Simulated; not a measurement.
# MnPd (P4/mmm): notebook

Runs on MnPd. Level: LDA. Tasks: single point, equation of state.

All numbers are computed with an electronic-structure code; they aren't measurements. Logs are shortened: lines on timing, memory, paths and dates and some standing lists are left out, and cuts for length are marked.

## (1) The crystal as given

It takes space group P4/mmm (No. 123, tetragonal). Conventional cell: a = 2.877 Å, b = 2.877 Å, c = 3.585 Å, α = 90.00°, β = 90.00°, γ = 90.00°. Around Pd (site symmetry 4/mmm) lie 8 Mn at 2.71 Å and 4 Pd at 2.88 Å. Around Mn (site symmetry 4/mmm) lie 8 Pd at 2.71 Å and 4 Mn at 2.88 Å.

## (2) Single point, LDA, collinear spin, ferromagnetic start, 13.95 Å³/atom (volume scaled by 0.94)

Input file input.yaml:

```yaml
crystal:
  lattice:
    - [2.8182692348, 0.0, 0.0]
    - [0.0, 2.8182692348, 0.0]
    - [0.0, 0.0, 3.5118161997]
  atoms:
    - { symbol: Pd, position: [0.5, 0.5, 0.5] }
    - { symbol: Mn, position: [0.0, 0.0, 0.0], spin: 4.0 }
kpoints:
  mp_grid: { grid: [9, 9, 8] }
scf:
  occupations: { method: fermi_dirac, width: 0.05 }
hamiltonian:
  xc: lda
  pseudopotentials: { kind: all_electron, lapw: { basis_error: 0.001 } }
magnetization:
  spin_polarized: true
output:
  forces: true
  stress: true
  eigenvalues: true
```

Potentials or basis: all-electron LAPW, scalar-relativistic.

Command:

```
$ dft run input.yaml --threads 2 --pin off --max-ram 6144MiB --backend cpu --events-out ev --progress --plain --runs-dir out
```

What it wrote:

```text
Warning: RAYON_NUM_THREADS=2 ignored (pool sized by the plan → 2); use --threads N
LAPW: plane waves up to 8.483 Å⁻¹, error target 1.0e-3 eV per atom; small_component_spin mean_spin; Mn in spheres of 1.298 Å, 15 of its electrons in bands, Dirac shells []; Pd in spheres of 1.358 Å, 28 of its electrons in bands, Dirac shells [] (how accurate: hamiltonian.pseudopotentials.lapw.basis_error, Limitations)
Engine: dft, aarch64-unknown-linux-gnu
Pseudopotentials: kind: all_electron
Pseudopotential: Pd, LAPW, valence charge 28, lapw/all_electron/scalar/gaussian/Pd, Koelling and Harmon's equation, gaussian nucleus
Pseudopotential: Mn, LAPW, valence charge 15, lapw/all_electron/scalar/gaussian/Mn, Koelling and Harmon's equation, gaussian nucleus
Functional definition: SPW92
  exchange = slater_x
  correlation = pw_c
Crystal: 2 atoms, lattice volume = 27.893 Å³
Basis set: ecut = 274.15805111203457 eV, 285 PW (Γ), exchange–correlation at level 2
Bands: 29, of which v1, the nominal top of the filled ones, is band 22 counted from 1 (21 counted from 0)
Symmetry: 16 space group operations
Space group: P4/mmm (ITA 123), of the structure as read, at distance tolerance 3.0e-5 Å
Magnetic group: BNS 123.339 (UNI 999), of the structure as read, at distance tolerance 3.0e-5 Å
k-points: 75 of 648
Non-local potential: Pd, projectors of the file, none
Non-local potential: Mn, projectors of the file, none
Initial density: superposition of atomic densities (chi_scale 0.1, normalization cell)
Starting moments: Σ|m| = 4 μB on 1 of 2 sites
Initial wavefunctions: plane waves of lowest kinetic energy (no species holds an atomic orbital)
Functional: x = slater, c = lda
iter 1 solved again at ethr=2.51e-2 eV; its pass at ethr=1.00e-1 eV (dr2=1.08e1 eV) is discarded
SCF iter   1: F=—  HF=-168652.925209 eV  |F-HF|=—  |Δ(HF+E_count)|=         —  Δρ=1.01e-1 (↑5.92e-2 ↓1.01e-1)  dr2=1.08e1  dr2_m=4.03e-1  M=2.558 μB ∫|m|=2.652 μB  β_m=0.30  ethr=2.51e-2  ⟨swp⟩=2.0  Hψ=27781  notcnv=0
Mixer restart at iter 1: flushing history
preconditioner: auto → Kerker (q_TF=auto, 2.932 Å⁻¹)  [metal: Δε(μ)=0.018 eV  Ē_g=9.530 eV  σ=0.050 eV  W_gap=0.09  n_scr=14 (ndim 8)  ℏωp=29.0 eV  f_vac=0.000  D(μ)=2.62/eV (n_scr^D=28)]
spin=Collinear: Kerker preconditioning applied to the charge; magnetization (m = ρ↑ − ρ↓) channel mixes plain (no charge-response kernel on spin).
iter 2 solved again at ethr=9.52e-4 eV; its pass at ethr=2.51e-2 eV (dr2=4.09e-1 eV) is discarded
SCF iter   2: F=—  HF=-168649.878463 eV  |F-HF|=—  |Δ(HF+E_count)|=    3.05e0  Δρ=2.67e-2 (↑1.70e-2 ↓2.67e-2)  dr2=4.10e-1  dr2_m=6.60e-2  M=4.264 μB ∫|m|=4.278 μB  β_m=0.26  ethr=9.52e-4  ⟨swp⟩=2.0  Hψ=21664  notcnv=0  defer=1
SCF iter   3: F=—  HF=-168649.093303 eV  |F-HF|=—  |Δ(HF+E_count)|=   7.85e-1  Δρ=1.33e-2 (↑8.79e-3 ↓1.33e-2)  dr2=6.56e-2  dr2_m=2.24e-2  M=4.113 μB ∫|m|=4.141 μB  β_m=0.55  ethr=9.52e-4  ⟨swp⟩=2.2  Hψ=12328  notcnv=0
SCF iter   4: F=—  HF=-168649.051359 eV  |F-HF|=—  |Δ(HF+E_count)|=         —  Δρ=7.32e-3 (↑5.74e-3 ↓7.32e-3)  dr2=2.33e-2  dr2_m=7.68e-3  M=4.151 μB ∫|m|=4.186 μB  β_m=0.78  ethr=1.53e-4  ⟨swp⟩=2.0  Hψ=12272  notcnv=0
the basis was enlarged: its passes take 1023.2 KiB over the memory plan, 2 of 2 planned eigensolver slots
SCF iter   5: F=—  HF=-168649.045194 eV  |F-HF|=—  |Δ(HF+E_count)|=         —  Δρ=2.80e-3 (↑1.93e-3 ↓2.80e-3)  dr2=3.39e-3  dr2_m=6.57e-4  M=4.157 μB ∫|m|=4.200 μB  β_m=0.78  ethr=5.43e-5  ⟨swp⟩=2.0  Hψ=12429  notcnv=0
Mixer restart at iter 5: flushing history
SCF iter   6: F=—  HF=-168649.056932 eV  |F-HF|=—  |Δ(HF+E_count)|=   1.17e-2  Δρ=3.22e-3 (↑3.22e-3 ↓2.30e-3)  dr2=1.51e-2  dr2_m=3.74e-4  M=4.184 μB ∫|m|=4.230 μB  β_m=0.63  ethr=7.87e-6  ⟨swp⟩=2.9  Hψ=13486  notcnv=0
SCF iter   7: F=—  HF=-168649.044975 eV  |F-HF|=—  |Δ(HF+E_count)|=   1.20e-2  Δρ=1.15e-3 (↑9.42e-4 ↓1.15e-3)  dr2=8.81e-4  dr2_m=8.67e-5  M=4.174 μB ∫|m|=4.218 μB  β_m=0.70  ethr=7.87e-6  ⟨swp⟩=2.7  Hψ=12464  notcnv=0
SCF iter   8: F=—  HF=-168649.045594 eV  |F-HF|=—  |Δ(HF+E_count)|=   6.19e-4  Δρ=8.33e-4 (↑6.41e-4 ↓8.33e-4)  dr2=1.17e-3  dr2_m=6.02e-6  M=4.176 μB ∫|m|=4.221 μB  β_m=0.54  ethr=2.05e-6  ⟨swp⟩=2.0  Hψ=11997  notcnv=0
SCF iter   9: F=—  HF=-168649.045028 eV  |F-HF|=—  |Δ(HF+E_count)|=   5.66e-4  Δρ=4.35e-4 (↑4.35e-4 ↓3.32e-4)  dr2=3.30e-4  dr2_m=1.33e-6  M=4.181 μB ∫|m|=4.226 μB  β_m=0.77  ethr=2.05e-6  ⟨swp⟩=2.0  Hψ=11465  notcnv=0
SCF iter  10: F=—  HF=-168649.044997 eV  |F-HF|=—  |Δ(HF+E_count)|=   3.10e-5  Δρ=7.26e-5 (↑6.15e-5 ↓7.26e-5)  dr2=1.01e-5  dr2_m=7.78e-8  M=4.183 μB ∫|m|=4.228 μB  β_m=0.89  ethr=7.67e-7  ⟨swp⟩=2.0  Hψ=11908  notcnv=0
SCF iter  11: F=—  HF=-168649.044995 eV  |F-HF|=—  |Δ(HF+E_count)|=   2.07e-6  Δρ=1.96e-5 (↑1.30e-5 ↓1.96e-5)  dr2=6.09e-7  dr2_m=8.26e-9  M=4.184 μB ∫|m|=4.228 μB  β_m=0.93  ethr=2.36e-8  ⟨swp⟩=2.0  Hψ=11995  notcnv=0
SCF iter  12: F=—  HF=-168649.044995 eV  |F-HF|=—  |Δ(HF+E_count)|=   3.12e-7  Δρ=4.09e-6 (↑3.88e-6 ↓4.09e-6)  dr2=1.69e-8  dr2_m=5.54e-11  M=4.184 μB ∫|m|=4.229 μB  β_m=0.96  ethr=1.42e-9  ⟨swp⟩=2.0  Hψ=11995  notcnv=0
SCF iter  13: F=-168649.044995 eV  HF=-168649.044995 eV  |F-HF|=1.92e-9  |Δ(HF+E_count)|=   1.86e-9  Δρ=1.77e-6 (↑1.77e-6 ↓1.69e-6)  dr2=3.34e-9  dr2_m=3.59e-11  M=4.184 μB ∫|m|=4.229 μB  ethr=3.93e-11  ⟨swp⟩=2.0  Hψ=11996  notcnv=0
SCF 1 converged in 13 iterations: F = -168649.044995 eV  dr2 = 3.34e-9
SCF converged after 13 iterations
Magnetization: 4.1837 μB (23.5919 up, 19.4081 down)
Absolute magnetization: 4.2286 μB (∫|ρ↑−ρ↓|)
Spin contamination: 0.0737 ħ² per cell (⟨S²⟩ above its minimum at these occupations)
Per-site moments (μB) at R_I (Å): [(0.37840540538650913, 1.358283473400227), (3.7363897022905466, 1.2977537599207658)]
Free energy (F): -168649.044995 eV
Harris-Foulkes:  -168649.044995 eV  (|F-HF|=1.92e-9)
Internal energy: -168649.033837 eV  (E = F + TS)
E sigma→0 (E₀):  -168649.039416 eV
Entropy (-TS):   -0.011158 eV (-5.579 meV/atom)
Fermi energy:    19.409207 eV
--- Per-component energies (eV) ---
  E_band       = -3381.264229
  E_kinetic    = 174977.724011
  E_xc         = -5159.289498
  E_electrostatic = -338467.468350  (all electrons and nuclei)
  E_smearing   = -0.011158  (= −TS)
  E_closure    = 0.000000  (closes the sum)
  E_atoms      = -168633.607986  (free atoms, spherical and without spin; not in F)
  Σ components = -168649.044995   (vs F -168649.044995, Δ=0.00e0)
  Basis errors (estimates in eV, not in F): energy 2.6e-4 per atom: plane waves 2.1e-4 (1.1e-4 summed), levels above the bands 2.6e-89, relativity 4.8e-9, radial functions 4.9e-5, core shells 8.4e-8; eigenvalues (radial functions only) 3.2e-6; not estimated: angular momenta, meshes, grids; target (lapw.basis_error) 1.0e-3; muffin-tin radii Mn 1.298 Å, Pd 1.358 Å
--- Forces (eV/Å), atoms counted from 1 ---
  atom   1  Pd    -0.00000000    -0.00000000    -0.00000000
  atom   2  Mn     0.00000000     0.00000000     0.00000000
  max |Σ_I F_I| component: 1.38e-29 eV/Å
--- Stress (GPa, compression-positive) ---
       -1.346532      -0.000000      -0.000000
       -0.000000      -1.346532      -0.000000
       -0.000000      -0.000000      -3.952140
  P = ⅓ Tr σ = -2.2151 GPa (-22.151 kbar)
--- Band table (eV; the first three rows and the last of 150) ---
  k-point 0 ↑: bands = ["-305.8627", "-305.8532", "-305.8528", "-305.8528", "-305.8166", "-65.3252", "-60.7239", "-31.1614", "-31.0361", "-31.0361", "-29.7956", "-29.7680", "-29.7680", "11.0761", "13.6321", "13.8457", "16.0544", "16.0544", "17.0500", "17.1765", "18.1518", "18.8160", "19.1226", "19.1226", "23.3477", "30.0858", "30.0858", "30.9272", "36.6504"]
  k-point 1 ↑: bands = ["-305.8627", "-305.8532", "-305.8528", "-305.8528", "-305.8166", "-65.3250", "-60.7239", "-31.1595", "-31.0348", "-31.0348", "-29.8010", "-29.7693", "-29.7693", "11.2996", "13.7263", "13.9276", "16.1155", "16.1155", "16.9308", "17.2292", "18.0839", "18.7528", "18.9337", "18.9337", "22.3399", "30.5242", "30.5242", "32.1179", "36.0502"]
  k-point 2 ↑: bands = ["-305.8627", "-305.8532", "-305.8528", "-305.8528", "-305.8166", "-65.3247", "-60.7241", "-31.1550", "-31.0316", "-31.0316", "-29.8141", "-29.7725", "-29.7725", "11.9383", "13.9575", "14.1557", "16.2963", "16.2963", "16.6137", "17.3786", "17.8957", "18.4665", "18.4665", "18.5782", "20.3991", "31.7305", "31.7305", "34.3882", "35.4730"]
  k-point 74 ↓: bands = ["-305.7737", "-305.7737", "-305.7670", "-305.7574", "-305.7491", "-64.9838", "-56.8464", "-30.8675", "-30.8668", "-30.7985", "-26.1434", "-26.1429", "-26.0487", "14.6343", "15.1814", "15.2471", "17.7610", "18.0508", "18.1981", "18.5647", "19.3713", "21.4301", "22.1924", "26.8008", "26.8306", "28.2176", "28.2518", "29.2661", "29.5749"]
```

Wall time 31 s (2 threads of Arm Neoverse V1, shared host); peak memory 0.61 GiB.

Results:

```yaml
Free_energy: -168649.0450 eV
Pressure: -2.2 GPa
Band_gap_on_the_k_mesh: none (metal or under the smearing width)
Net_moment: 4.18 μB per cell
Absolute_moment: 4.23 μB per cell
Site_moments: Pd +0.38; Mn +3.74 μB
```

## (3) Single point, LDA, collinear spin, ferromagnetic start, 14.24 Å³/atom (volume scaled by 0.96)

Changes to input.yaml since step 2:

```diff
@@ -2,5 +2,5 @@
   lattice:
-    - [2.8182692348, 0.0, 0.0]
-    - [0.0, 2.8182692348, 0.0]
-    - [0.0, 0.0, 3.5118161997]
+    - [2.8381168551, 0.0, 0.0]
+    - [0.0, 2.8381168551, 0.0]
+    - [0.0, 0.0, 3.5365481146]
   atoms:
```

Potentials or basis: all-electron LAPW, scalar-relativistic.

Command:

```
$ dft run input.yaml --threads 2 --pin off --max-ram 6144MiB --backend cpu --events-out ev --progress --plain --runs-dir out
```

Wall time 30 s (2 threads of Arm Neoverse V1, shared host); peak memory 0.61 GiB.

Results (log left out):

| Item | Value |
| --- | --- |
| Free energy | -168649.0312 eV |
| Pressure | -5.2 GPa |
| Band gap on the k mesh | none (metal or under the smearing width) |
| Net moment | 4.25 μB per cell |
| Absolute moment | 4.29 μB per cell |
| Site moments | Pd +0.38; Mn +3.80 μB |

## (4) Single point, LDA, collinear spin, ferromagnetic start, 14.54 Å³/atom (volume scaled by 0.98)

Changes to input.yaml since step 3:

```diff
@@ -2,5 +2,5 @@
   lattice:
-    - [2.8381168551, 0.0, 0.0]
-    - [0.0, 2.8381168551, 0.0]
-    - [0.0, 0.0, 3.5365481146]
+    - [2.8576906934, 0.0, 0.0]
+    - [0.0, 2.8576906934, 0.0]
+    - [0.0, 0.0, 3.5609388723]
   atoms:
```

Command:

```
$ dft run input.yaml --threads 2 --pin off --max-ram 6144MiB --backend cpu --events-out ev --progress --plain --runs-dir out
```

It took 30 s on 2 threads of Arm Neoverse V1, shared host; peak memory 0.61 GiB.

Results (log left out):

| Item | Value |
| --- | --- |
| Free energy | -168649.0070 eV |
| Pressure | -7.9 GPa |
| Band gap on the k mesh | none (metal or under the smearing width) |
| Net moment | 4.30 μB per cell |
| Absolute moment | 4.34 μB per cell |
| Site moments | Pd +0.37; Mn +3.85 μB |

## (5) Single point, LDA, collinear spin, ferromagnetic start, 14.84 Å³/atom

Changes to input.yaml since step 4:

```diff
@@ -2,5 +2,5 @@
   lattice:
-    - [2.8576906934, 0.0, 0.0]
-    - [0.0, 2.8576906934, 0.0]
-    - [0.0, 0.0, 3.5609388723]
+    - [2.877, 0.0, 0.0]
+    - [0.0, 2.877, 0.0]
+    - [0.0, 0.0, 3.585]
   atoms:
```

Command:

```
$ dft run input.yaml --threads 2 --pin off --max-ram 6144MiB --backend cpu --events-out ev --progress --plain --runs-dir out
```

It took 31 s on 2 threads of Arm Neoverse V1, shared host; peak memory 0.61 GiB.

The run converged. Its results:

```yaml
Free_energy: -168648.9733 eV
Pressure: -10.3 GPa
Band_gap_on_the_k_mesh: none (metal or under the smearing width)
Net_moment: 4.34 μB per cell
Absolute_moment: 4.38 μB per cell
Site_moments: Pd +0.37; Mn +3.90 μB
```

## (6) Single point, LDA, collinear spin, ferromagnetic start, 15.13 Å³/atom (volume scaled by 1.02)

Changes to input.yaml since step 5:

```diff
@@ -2,5 +2,5 @@
   lattice:
-    - [2.877, 0.0, 0.0]
-    - [0.0, 2.877, 0.0]
-    - [0.0, 0.0, 3.585]
+    - [2.8960535354, 0.0, 0.0]
+    - [0.0, 2.8960535354, 0.0]
+    - [0.0, 0.0, 3.6087424138]
   atoms:
```

Potentials or basis: all-electron LAPW, scalar-relativistic.

Command:

```
$ dft run input.yaml --threads 2 --pin off --max-ram 6144MiB --backend cpu --events-out ev --progress --plain --runs-dir out
```

Run time: 30 s. Hardware: 2 threads of Arm Neoverse V1, shared host; peak memory 0.6 GiB.

Results (log left out):

```
Free energy            : -168648.9309 eV
Pressure               : -12.5 GPa
Band gap on the k mesh : none (metal or under the smearing width)
Net moment             : 4.37 μB per cell
Absolute moment        : 4.41 μB per cell
Site moments           : Pd +0.36; Mn +3.93 μB
```

## (7) Single point, LDA, collinear spin, ferromagnetic start, 15.43 Å³/atom (volume scaled by 1.04)

Changes to input.yaml since step 6:

```diff
@@ -2,5 +2,5 @@
   lattice:
-    - [2.8960535354, 0.0, 0.0]
-    - [0.0, 2.8960535354, 0.0]
-    - [0.0, 0.0, 3.6087424138]
+    - [2.9148596048, 0.0, 0.0]
+    - [0.0, 2.9148596048, 0.0]
+    - [0.0, 0.0, 3.6321764627]
   atoms:
```

Command:

```
$ dft run input.yaml --threads 2 --pin off --max-ram 6144MiB --backend cpu --events-out ev --progress --plain --runs-dir out
```

Wall time 30 s (2 threads of Arm Neoverse V1, shared host); peak memory 0.61 GiB.

It converged, with:

- Free energy: -168648.8807 eV
- Pressure: -14.5 GPa
- Band gap on the k mesh: none (metal or under the smearing width)
- Net moment: 4.39 μB per cell
- Absolute moment: 4.43 μB per cell
- Site moments: Pd +0.35; Mn +3.97 μB

## (8) Single point, LDA, collinear spin, ferromagnetic start, 15.73 Å³/atom (volume scaled by 1.06)

Changes to input.yaml since step 7:

```diff
@@ -2,5 +2,5 @@
   lattice:
-    - [2.9148596048, 0.0, 0.0]
-    - [0.0, 2.9148596048, 0.0]
-    - [0.0, 0.0, 3.6321764627]
+    - [2.9334260901, 0.0, 0.0]
+    - [0.0, 2.9334260901, 0.0]
+    - [0.0, 0.0, 3.6553119684]
   atoms:
```

Command:

```
$ dft run input.yaml --threads 2 --pin off --max-ram 6144MiB --backend cpu --events-out ev --progress --plain --runs-dir out
```

Run time: 30 s. Hardware: 2 threads of Arm Neoverse V1, shared host; peak memory 0.61 GiB.

It converged, with:

```
Free energy            : -168648.8236 eV
Pressure               : -16.3 GPa
Band gap on the k mesh : none (metal or under the smearing width)
Net moment             : 4.41 μB per cell
Absolute moment        : 4.46 μB per cell
Site moments           : Pd +0.34; Mn +4.00 μB
```

## (9) Equation of state, LDA, collinear spin, ferromagnetic start

Potentials or basis: all-electron LAPW, scalar-relativistic.

No new run: the results of the series are fitted here.

What came out:

```
Equilibrium volume                        : 13.75 Å³/atom (rough: see the caveat)
Bulk modulus at fixed shape and positions : 155 GPa (rough)
```

Energy against volume, from the lowest point:
| volume (Å³/atom) | energy (meV/atom) |
| --- | --- |
| 13.947 | 0.00 |
| 14.243 | 6.89 |
| 14.540 | 19.00 |
| 14.837 | 35.86 |
| 15.133 | 57.04 |
| 15.430 | 82.13 |
| 15.727 | 110.69 |

Caveat: the minimum lies near or beyond the end of the volumes run; the cell was scaled at fixed shape and fractional positions, which overstates the stiffness of a crystal with free parameters, most of all of layers and chains.
